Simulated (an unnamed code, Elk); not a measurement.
Ta: a sweep of one setting

```yaml
crystal:
  lattice:
    - [0.00000, 2.11000, 2.11000]
    - [2.11000, 0.00000, 2.11000]
    - [2.11000, 2.11000, 0.00000]
  atoms:
    - { symbol: Ta, position: [0.00000, 0.00000, 0.00000] }
```

The cell is COD entry 1534932, as deposited and not checked against the literature; nothing was relaxed.

Spin–orbit coupling is left out, though it moves levels of the heavy atoms by tenths of an eV or more.

Sphere radii of the base run: Ta 2.60 bohr.

These are results of DFT, PBE, all-electron APW+lo, Dirac cores, scalar-relativistic bands (Elk 11.2.3 with local patches), not measurements.

The runs use a Γ-centred 12×12×12 k mesh, Fermi–Dirac smearing of 0.0816 eV, R·Kmax = 8 on the mean sphere radius, lmax = 10, no spin polarisation; the unnamed code's LAPW agrees with Elk's plain run of this crystal in finding no gap (where the two part, Elk's levels and gaps are left out). One setting is then changed at a time.

```tsv
basis extension	free energy less the base's (meV/atom)	Ta 1s below the Fermi level (eV)	charge in the sphere of Ta (e)	loops	basis size at Γ
as above (base)	0.0	67275.26	71.102	16	93
nxlo = 1	-2.3	67275.26	71.102	16	102
conduction local orbitals added	?	67275.19	71.101	17	150
nxlo = 2 with conduction local orbitals	-11.2	67275.19	71.101	17	170
linearisation energies follow the Fermi level	?	67275.20	71.102	19	93
```

Fill in "free energy less the base's (meV/atom)" for the row "linearisation energies follow the Fermi level".

-3.9.

What belongs in the row "conduction local orbitals added", column "free energy less the base's (meV/atom)"?

-9.1.

Wall times: unnamed code, 18 s, on one thread of Arm Neoverse N1 or Intel Xeon Platinum 8259CL (Skylake/Cascade Lake), where recorded. Some hosts were shared, and the unnamed code was a development build.
